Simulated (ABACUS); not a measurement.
**SbAs under changes of volume**

One of the cells (25.347 Å³/atom); the others are scaled copies at fixed shape and fractional positions:

```
Sb As
1.0
     2.01275    1.16206    3.61233
    -2.01275    1.16206    3.61233
     0.00000   -2.32412    3.61233
Sb As
1 1
Direct
  0.50000 0.50000 0.50000
  0.00000 0.00000 0.00000
```

Measurements of this composition are mostly on another form, of space group No. 160.

| Quantity | Value |
| --- | --- |
| Program | ABACUS 3.10.1 |
| Functional | PBE |
| Potentials or basis | PseudoDojo NC SR 0.4.1 PBE standard |
| Cutoff | 1361 eV |
| Density cutoff | 5442 eV |
| Basis | TZDP LCAO (the cutoffs set its grid) |
| k mesh | 8 × 8 × 8 |
| Occupations | fermi-dirac, width 0.05 eV |
| Spin | no spin polarisation |

```tsv
volume (Å³/atom)	energy over the lowest point (meV/atom)	pressure (GPa)
23.826	11.94	3.5
24.333	3.47	1.9
24.840	0.00	0.4
25.347	1.07	-0.9
25.854	6.00	-2.1
26.361	14.48	-3.2
26.868	?	?
```

Question: What does the run at 26.868 Å³/atom give?

Answer: Energy over the lowest point 26.05 meV/atom; pressure -4.1 GPa.

Worked out: A Birch-Murnaghan fit of order 3 (a polynomial in V^(-2/3)) to the other rows has its minimum at 24.97 Å³/atom with B0 = V·E''(V) = 67 GPa and B' = 5.0 at fixed shape and positions, which overstates the stiffness. It gives 26.03 meV/atom at 26.868 Å³/atom, against the run's 26.05, and -dE/dV = -4.1 GPa, against -4.1.

Energies are extrapolated to zero smearing.

Caveats: the atomic orbitals were generated for these runs and aren't a published set; the basis of atomic orbitals isn't converged, which shifts pressures, moduli and gaps.

Timing: 7 timed runs behind this (PBE equation of state; inputs of 2 atoms) took 9.3 to 12 s of wall time each (median 9.9 s), on 4 MPI ranks of Intel Xeon Platinum 8488C (Sapphire Rapids). Launch command: `OMP_NUM_THREADS=1 mpirun -np 4 abacus > log`. The hosts were shared with other jobs, which can slow a run.
